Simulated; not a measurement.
Ni: the effect of Hubbard term

Crystal: Ni.

```xyz
1
Lattice="0.0000 1.7376 1.7376 1.7376 0.0000 1.7376 1.7376 1.7376 0.0000" Properties=species:S:1:pos:R:3 pbc="T T T"
Ni    0.0000    0.0000    0.0000
```

Alike in all runs:

```yaml
Program: an electronic-structure code
Task: density of states
Functional: PBEsol
Potentials_or_basis: all-electron LAPW, scalar-relativistic
Cutoff: 320 eV (chosen from the basis error)
Basis_error_allowed: 0.001 eV/atom
k_mesh: 13 × 13 × 13
Occupations: fermi-dirac, width 0.05 eV
Spin: collinear spin, ferromagnetic start
Starting_moments: "[1.0] μB"
```

| Hubbard term | pressure (GPa) | moment (μB) |
| --- | --- | --- |
| none | -2.4 | 0.63 |
| Ni d U = 2 eV | -2.4 | 0.63 |
| Ni d U = 8 eV | ? | ? |

What does the run with Hubbard term Ni d U = 8 eV give?

Pressure 33.4 GPa; moment 0.95 μB.

Caveats: the magnetic state may not be the lowest (some runs); U is the effective U less J, on atomic orbitals that reach past the spheres (some runs); the U is typed as a test and isn't derived for this compound (some runs); the pressure on the cell as given is tens of GPa (some runs).

Run times: 3 timed runs behind this took 8.4 s to 2.6 min of wall time each, on 2 threads of AMD EPYC 7R43 (Zen 3). Launch command: `dft run input.yaml --threads 2 --pin off --max-ram 6144MiB --backend cpu --events-out ev --progress --plain --runs-dir out`. The hosts were shared, and the program was a development build.
